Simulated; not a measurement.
## GaP: equation of state with PBE

GaP:

```xyz
4
Lattice="3.8417 0.0000 0.0000 -1.9209 3.3270 0.0000 0.0000 0.0000 6.3329" Properties=species:S:1:pos:R:3 pbc="T T T"
Ga    0.0000    2.2180    0.0003
Ga    1.9209    1.1090    3.1668
P     0.0000    2.2180    2.3682
P     1.9209    1.1090    5.5346
```

Measurements of this composition are mostly on another form, of space group No. 216.

```json
{"Program": "unnamed code", "Task": "equation of state", "Functional": "PBE", "Potentials or basis": "built-in PAW", "Cutoff": "420 eV", "Density cutoff": "1680 eV", "k mesh": "8 × 8 × 4", "Occupations": "fermi-dirac, width 0.05 eV", "Spin": "spin-orbit coupling, no magnetisation"}
```

* Equilibrium volume: 20.86 Å³/atom
* Bulk modulus at fixed shape and positions: 77 GPa
* Pressure derivative of the bulk modulus: 4.5

Energy against volume, from the lowest point:
| volume (Å³/atom) | energy (meV/atom) |
| --- | --- |
| 19.022 | 45.34 |
| 19.427 | 26.35 |
| 19.831 | 12.86 |
| 20.236 | 4.29 |
| 20.641 | 0.16 |
| 21.046 | 0.00 |
| 21.450 | 3.43 |

All runs of the series together: 34 s on 2 threads of AMD EPYC 9B45 (Zen 5) (shared host).

Caveat: the cell was scaled at fixed shape and fractional positions, which overstates the stiffness of a crystal with free parameters, most of all of layers and chains.
